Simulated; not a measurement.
HCOOH on a (001) slab of MoS2 (R3m (No. 160)), 3 planes, outer planes S (top) and S (bottom), 1 a cell of 34.4 Å², relaxed and still whole (its atoms last):

```
CELL_PARAMETERS angstrom
6.30590 0.00000 0.00000
-3.15295 5.46107 0.00000
0.00000 0.00000 21.12723
ATOMIC_POSITIONS crystal
S 0.66667 0.33333 0.37866
S 0.66667 0.83333 0.37866
S 0.16667 0.33333 0.37866
S 0.16667 0.83333 0.37866
Mo 0.33332 0.16656 0.45279
Mo 0.33276 0.66652 0.45301
Mo 0.83357 0.16711 0.45289
Mo 0.83368 0.66650 0.45281
S 0.66663 0.33326 0.52714
S 0.66697 0.83339 0.52689
S 0.16658 0.33282 0.52704
S 0.16653 0.83388 0.52712
O 0.53521 0.55830 0.67259
C 0.31971 0.53601 0.69000
O 0.22340 0.64064 0.66582
H 0.59765 0.67249 0.63645
H 0.24206 0.40564 0.72995
```

Theory: DFT PBE+D3(BJ), scalar-relativistic, plane waves, PAW. Plane waves to 420 eV, a k mesh through Γ of 3×3×1 on the computed 17-atom cell and Gaussian smearing (0.05 eV); no spin polarisation. The cell repeats along c with a dipole correction in the vacuum.

It binds with 0.28 eV a molecule against the clean slab and the free molecule (no zero-point or thermal terms); its shortest contact is H–S 2.48 Å. Take first-order desorption with no barrier to adsorption, no reaction on the face and an assumed prefactor of 10^13 s⁻¹.

Q: How long does a molecule stay at 473 K?

A: τ = ν⁻¹·exp(E/k_BT) with k_BT = 0.0408 eV: E/k_BT = 6.9, so τ ≈ 1×10^-10 s. At about one hit a site a second (10⁻⁶ mbar) the coverage is near τ × 1 s⁻¹, so a layer needs more than atmospheric pressure.

Q: Where does its peak lie in a desorption experiment heated at 5 K/s?

A: The peak obeys E/(k_B·T_p²) = (ν/β)·exp(−E/k_BT_p). Solving gives T_p ≈ 110 K (E/k_BT_p = 29.6). An error of 0.1 eV in E moves it by about 39 K, and larger molecules have larger prefactors, which lowers it.

Q: Is this physisorption or chemisorption?

A: The tightest contact, H–S 2.48 Å, is 1.82 times the sum of covalent radii, and deformation and lateral interaction add up to -0.03 eV; under 0.01 e cross the plane between them. This is physisorption.

Wall-clock times, where recorded: PBE+D3(BJ) single point (3 runs, 5 to 17 atoms), 5.9 to 25 s each on 4 threads; PBE+D3(BJ) cell relaxation (3 atoms), 31 s on one thread; PBE+D3(BJ) relaxation (5 runs, 5 to 17 atoms), 11 s to 21 min each on 4 threads. They ran on various Arm Neoverse and Intel Xeon processors. Launch command of the longest: `dft run input.yaml --threads 4 --pin off --max-ram 10240MiB --backend cpu --events-out ev --progress --plain --runs-dir out`. This isn't a like-for-like benchmark. The hosts were shared, so the times are rough. The program was a development build.
